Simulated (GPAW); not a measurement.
The system is TiO.

```xyz
6
Lattice="4.0867 0.0000 0.0000 0.0000 4.0867 0.0000 0.0000 0.0000 4.0867" Properties=species:S:1:pos:R:3 pbc="T T T"
Ti    2.0433    0.0000    2.0433
Ti    0.0000    2.0433    2.0433
Ti    2.0433    2.0433    0.0000
O     0.0000    0.0000    2.0433
O     2.0433    0.0000    0.0000
O     0.0000    2.0433    0.0000
```

The cell comes from a database or a generator and needn't be the stable form of this composition.

- Program: GPAW 26.7.0
- Task: relaxation of cell and atoms
- Functional: PBEsol
- Potentials or basis: PAW data sets generated in the run's folder for this functional
- Cutoff: 800 eV
- Basis: pw
- k mesh: 6 × 6 × 6
- Occupations: fermi-dirac, width 0.05 eV
- Spin: no spin polarisation

At the start: pressure -7.0 GPa; volume 11.38 Å³/atom.

Q: How do energy, volume and symmetry change on relaxing?

A: Over 3 steps the energy falls by 7.5 meV/atom and the volume is 10.99 Å³/atom (-3.4 %); space group Pm-3m (No. 221, to 0.05 Å).

Step by step:
```csv
step,energy change (eV),largest force (eV/Å),pressure (GPa),volume (Å³)
1,0.0000,0.0000,-7.03,68.25
2,-0.0096,0.0000,-6.33,68.01
3,-0.0451,0.0000,0.26,65.93
```

Final structure:
```
CELL_PARAMETERS angstrom
4.03978 0.00000 0.00000
0.00000 4.03978 0.00000
0.00000 0.00000 4.03978
ATOMIC_POSITIONS crystal
Ti 0.50000 0.00000 0.50000
Ti 0.00000 0.50000 0.50000
Ti 0.50000 0.50000 0.00000
O 0.00000 0.00000 0.50000
O 0.50000 0.00000 0.00000
O 0.00000 0.50000 0.00000
```

Caveat: the real-space grid changes only in steps as the cell moves.

Run time: the PBEsol cell relaxation behind this (6 atoms in its input) took 2.5 min (wall time) on one thread of Arm Neoverse V2. The host was shared with other jobs, which can slow a run.
